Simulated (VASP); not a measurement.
Runs of VASP 6.6.1 on Nd. Symmetry: Im-3m, No. 229, cubic system. Conventional cell: a = 4.151 Å, b = 4.151 Å, c = 4.151 Å, α = 90.00°, β = 90.00°, γ = 90.00°. Around Nd (site symmetry m-3m) lie 8 Nd at 3.59 Å. This isn't the form of Nd at room conditions, which is double hcp.

```csv
task,level,spin,U,cell,k mesh,cutoff (eV),smearing,LDAUTYPE,hund's J,target pressure,other keys,gap on the mesh (eV),pressure (GPa),moment (μB)
relaxation of cell and atoms,PBE,"collinear, ferromagnetic start",-,relaxed,7 × 7 × 7,600,fermi-dirac 0.05 eV,-,-,-,-,none,0.0,0.24
relaxation of cell and atoms,revPBE+D4+U,"collinear, ferromagnetic start","Nd f U = 8 eV, J = 1.0 eV",relaxed to 2 GPa,9 × 9 × 9,600,gaussian 0.1 eV,2,1,2 GPa,PSTRESS = 20; NBANDS = 8,none,2.0,(a)
relaxation of the atoms,PBEsol+U,"collinear, ferromagnetic start",Nd f U = 4 eV,atoms relaxed from: cell strained at random at fixed volume,9 × 9 × 9,520,methfessel-paxton 0.2 eV,-,-,-,IBRION = 2; POTIM = 0.1,none,-2.4,0.00
single point,PBE,"collinear, ferromagnetic start",-,as given,9 × 9 × 9,520,gaussian 0.02 eV,-,-,-,-,none,-0.3,0.33
```

Alike in all rows: potentials or basis VASP PAW PBE potentials, release 64 (Nd_3), 4f in core.

**Question.** Estimate the missing entries.

**Answer.** (a) 0.34.

Caveats: the magnetic or orbital state may not be the lowest; spin-orbit coupling is left out, which moves the levels of the heavy elements; the 4f electrons are frozen in the core as for a trivalent ion, so they carry no moment and show no levels; U is put on an f shell that these potentials keep in the core, so it has next to no effect (some runs); the PAW data sets were made with another functional, which shifts forces and pressure a little (some runs); the cell is relaxed towards a set pressure, so the enthalpy falls and the energy may rise (some runs); pairwise dispersion overbinds metals, which lowers pressure and volume (some runs).

A k mesh can miss the band edges, and the runs leave out spin-orbit coupling on Nd.

A gap of «none» marks a metal or a gap under the smearing width.

Wall time of the runs: PBE single point, 26 s; PBE cell relaxation, 33 s; revPBE+D4+U cell relaxation, 38 s; PBEsol+U relaxation, 3.1 min. They ran on one MPI rank of Intel Xeon 6975P-C (Granite Rapids) or Intel Xeon Platinum 8259CL (Skylake/Cascade Lake). Launch command of the longest: `mpirun -np 1 vasp_std > vasp.out`. This isn't a like-for-like benchmark. The hosts were shared with other jobs, which can slow a run.
